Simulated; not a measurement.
Notes on PbCN2

```yaml
crystal:
  lattice:
    - [5.58143, 0.00000, 0.00000]
    - [0.00000, 11.79207, 0.00000]
    - [0.00000, 0.00000, 3.88680]
  atoms:
    - { symbol: N, position: [0.43000, 0.14400, 0.47500] }
    - { symbol: N, position: [0.57000, 0.85600, 0.97500] }
    - { symbol: N, position: [0.07000, 0.64400, 0.97500] }
    - { symbol: N, position: [0.93000, 0.35600, 0.47500] }
    - { symbol: C, position: [0.62000, 0.10200, 0.46000] }
    - { symbol: C, position: [0.38000, 0.89800, 0.96000] }
    - { symbol: C, position: [0.88000, 0.60200, 0.96000] }
    - { symbol: C, position: [0.12000, 0.39800, 0.46000] }
    - { symbol: Pb, position: [0.10710, 0.13590, 0.00000] }
    - { symbol: Pb, position: [0.89290, 0.86410, 0.50000] }
    - { symbol: Pb, position: [0.39290, 0.63590, 0.50000] }
    - { symbol: Pb, position: [0.60710, 0.36410, 0.00000] }
    - { symbol: N, position: [0.82600, 0.05900, 0.45000] }
    - { symbol: N, position: [0.17400, 0.94100, 0.95000] }
    - { symbol: N, position: [0.67400, 0.55900, 0.95000] }
    - { symbol: N, position: [0.32600, 0.44100, 0.45000] }
```

Level: PBE, no spin polarisation; 420 eV; 5×3×7 Γ-centred mesh; fermi-dirac occupations (width 0.1 eV); the program, fixed geometry.

Task: What is the character of the valence top and the conduction bottom?

Result: Within 0.7 eV of the edges, the states project mainly on N p (80 %) below the gap and on Pb p (69 %) and N s (12 %) above it.

Task: What does the stress say?

Result: The pressure is 5.8 GPa (compression positive), so with the atoms held at these fractions the cell would first expand; the forces are large, so a full relaxation may end otherwise. The principal stresses 1.0, 4.7, 11.9 GPa differ, so its shape would change too.

Task: Where is the largest force?

Result: The largest is on N1 (and as large on other atoms): 4.18 eV/Å, components (-3.76, 1.82, 0.06). It makes 178° with the line to a nearest neighbour, C5 at 1.17 Å, pointing away from it.

Task: What is the formation energy?

Result: 0.17 eV an atom against the elements' usual phases (free molecules for gases, crystals otherwise, with no correction for O₂ or N₂), so at this geometry it isn't bound against them. Relaxing would lower it.

Task: What is the band gap?

Result: The gap on the k mesh is 1.90 eV; the mesh may miss the band edges, so the true gap of this level can be smaller.

Origin: a database entry at a rescaled volume. Caveats: an odd or shifted mesh can miss the band edges, so this level's true gap may be smaller; no spin-orbit coupling, which can shift this gap by tenths of an eV; forces this large suggest misplaced atoms in the database entry; atoms or cell far from equilibrium.

The run behind this (16 atoms in its input) took 3.9 min on one thread (processor not recorded). The program was a development build.
